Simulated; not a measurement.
Input and command of a calculation (plane waves; scalar-relativistic PAW potentials unless the input names others):

```yaml
crystal:
  lattice:
    - [4.1970238815, 0.0, 0.0]
    - [-2.0985119407, 3.6347293017, 0.0]
    - [0.0, 0.0, 6.9141949244]
  atoms:
    - { symbol: Ge, position: [0.0, 0.0, 0.0] }
    - { symbol: I, position: [0.3333333333, 0.6666666667, 0.2504596871] }
    - { symbol: I, position: [0.6666666667, 0.3333333333, 0.7495403129] }
basis:
  ecutwfc: 420
kpoints:
  mp_grid: { grid: [1, 1, 1] }
hamiltonian:
  xc: pbesol
scf:
  occupations: { method: gaussian, width: 0.02 }
  max_iter: 80
output:
  forces: true
  eigenvalues: true
  stress: true
```

```bash
dft run input.yaml --threads 1 --pin off --max-ram 2560MiB --backend cpu --events-out ev --progress --plain --runs-dir out
```

Abridged log:
```
Basis set: ecut = 420 eV, 2033 PW (Γ), exchange–correlation on 60×60×96 points (8 copies of the dense FFT grid, shifted against one another)
Bands: 29, of which v1, the nominal top of the filled ones, is band 24 counted from 1 (23 counted from 0)
Symmetry: 12 space group operations
k-points: 1
SCF iter   1: F=—  HF=-19109.496614 eV  |F-HF|=—  |Δ(HF+E_count)|=         —  Δρ=2.17e-2  dr2=9.55e-1  ethr=1.77e-3  ⟨swp⟩=8.0  Hψ=131  notcnv=0
SCF iter   2: F=—  HF=-19109.337066 eV  |F-HF|=—  |Δ(HF+E_count)|=   1.60e-1  Δρ=1.15e-2  dr2=2.35e-1  ethr=1.77e-3  ⟨swp⟩=2.0  Hψ=41  notcnv=0  defer=1
SCF iter   3: F=—  HF=-19109.341364 eV  |F-HF|=—  |Δ(HF+E_count)|=   4.30e-3  Δρ=4.67e-3  dr2=4.85e-2  ethr=4.89e-4  ⟨swp⟩=3.0  Hψ=40  notcnv=0
automatic band count: iteration 3 solves 28 bands in place of 29: the levels show a gap, and the empty bands left out lie too high to hold charge; the band table lists the bands solved (type scf.n_extra_bands for more)
SCF iter   4: F=—  HF=-19109.360065 eV  |F-HF|=—  |Δ(HF+E_count)|=   1.87e-2  Δρ=1.51e-3  dr2=3.15e-3  ethr=1.01e-4  ⟨swp⟩=3.0  Hψ=50  notcnv=0
SCF iter   5: F=—  HF=-19109.362896 eV  |F-HF|=—  |Δ(HF+E_count)|=   2.83e-3  Δρ=6.41e-4  dr2=6.00e-4  ethr=6.57e-6  ⟨swp⟩=2.0  Hψ=46  notcnv=0
SCF iter   6: F=—  HF=-19109.363774 eV  |F-HF|=—  |Δ(HF+E_count)|=   8.78e-4  Δρ=1.95e-4  dr2=7.41e-5  ethr=1.25e-6  ⟨swp⟩=2.0  Hψ=46  notcnv=0
SCF iter   7: F=—  HF=-19109.363839 eV  |F-HF|=—  |Δ(HF+E_count)|=   6.53e-5  Δρ=6.02e-5  dr2=5.51e-6  ethr=1.54e-7  ⟨swp⟩=2.0  Hψ=46  notcnv=0
SCF iter   8: F=—  HF=-19109.363849 eV  |F-HF|=—  |Δ(HF+E_count)|=   9.93e-6  Δρ=1.63e-5  dr2=5.75e-7  ethr=1.15e-8  ⟨swp⟩=2.0  Hψ=40  notcnv=0
SCF iter   9: F=-19109.363850 eV  HF=-19109.363850 eV  |F-HF|=5.45e-8  |Δ(HF+E_count)|=   7.03e-7  Δρ=4.66e-6  dr2=4.01e-8  ethr=2.08e-10  ⟨swp⟩=7.0  Hψ=123  notcnv=0
SCF 1 converged in 9 iterations: F = -19109.363850 eV  dr2 = 4.01e-8
SCF converged after 9 iterations
Free energy (F): -19109.363850 eV
Harris-Foulkes:  -19109.363850 eV  (|F-HF|=5.45e-8)
Internal energy: -19109.363850 eV  (E = F + TS)
E sigma→0 (E₀):  -19109.363850 eV
Fermi energy:    6.729511 eV
--- Forces (eV/Å), atoms counted from 1 ---
  atom   1  Ge     0.00000000     0.00000000     0.00000000
  atom   2  I      0.00000000     0.00000000    -0.22326977
  atom   3  I      0.00000000     0.00000000     0.22326977
--- Stress (GPa, compression-positive) ---
       35.802548       0.000000       0.000000
        0.000000      35.802548       0.000000
        0.000000       0.000000       1.667237
  P = ⅓ Tr σ = 24.4241 GPa (244.241 kbar)
```

Problem. What should be changed?

Solution. The fault is one k-point for a small cell (kpoints.mp_grid.grid: [9, 9, 4] → [1, 1, 1], the first being the value of the sound run). Setting it back cures it. The run converged all the same, with an energy at zero smearing 3.2 eV/atom above the reference's, pressure 24.42 GPa, largest force 0.223 eV/Å, gap on the mesh 3.08 eV, so convergence alone doesn't show that an input is right. A reference run on usual settings, whose relaxation ended at this geometry, converged, and the end of its own relaxation has pressure -0.03 GPa, largest force 0.004 eV/Å, gap on the mesh 1.86 eV.

It took 0.8 s on 1 thread of Arm Neoverse V2, with other jobs on the host, peak memory 0.29 GiB.